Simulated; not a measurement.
## RhTe₂: enthalpy against pressure

RhTe₂, P-3m1, a = 3.916 Å, c = 5.266 Å. The structure is a COD entry; whether it is the stable form wasn't checked. The program: PBE+D3(BJ), PAW, 420 eV, Γ-centred 12×12×8 mesh on 3 atoms, Gaussian smearing 0.10 eV; no spin polarisation. Cell and atoms are relaxed at each pressure, and no other structure is tried, so the rows at high pressure may lie past a change of phase. y is the enthalpy over the state at zero pressure; there V0 = 23.311 Å³/atom. The pressures are the targets, met within 0.05 GPa.

| P (GPa) | y (eV/atom) |
| --- | --- |
| -2.0 | -0.2958 |
| 0.0 | 0.0000 |
| 2.0 | 0.2870 |
| 5.0 | 0.7047 |
| 10.0 | ? |
| 20.0 | 2.6429 |
| 40.0 | 4.9873 |

Fit y = c1 P + c2 P² + c3 P³ to the other rows, say what c1 and c2 mean, and predict the missing value.

Least squares on the rows shown. y = 0.14504 P − 0.00078152 P² + 6.8175×10⁻⁶ P³. Since dH/dP = V, c1 is V0: 0.14504 eV/GPa × 160.2 = 23.235 Å³ against 23.311; c2 = −V0/(2B0) gives B0 = 93 GPa, where a Birch–Murnaghan fit to the volumes of the same runs (not shown) gives 67 GPa: a cubic over this range folds the higher terms into c2. Above P = −c2/(3 c3) = 38 GPa the cubic's slope, the volume, would rise with pressure, so the form fails there. At P = 10.0 the fit asked for gives 1.3791 eV/atom. The run gave 1.3743 eV/atom, so the fit is 0.0048 eV/atom too high, 0.091 % of the span of the series, against an rms of 0.0014 eV/atom on the fitted rows. With a term in P⁴ added, a fit to the same known rows predicts 1.3725 eV/atom, so most of the miss is curvature that the known rows already hold.

The mesh isn't the same in all rows (12×12×8, 15×15×10).

Timing: 7 of the runs behind this (inputs of 3 atoms) took 62 s to 2.5 min of wall time each (median 78 s), on one thread of Arm Neoverse V2 (where recorded). Among them: PBE+D3(BJ) cell relaxation, 1.8 min. Some hosts were shared, so the times are rough. The program was a development build.
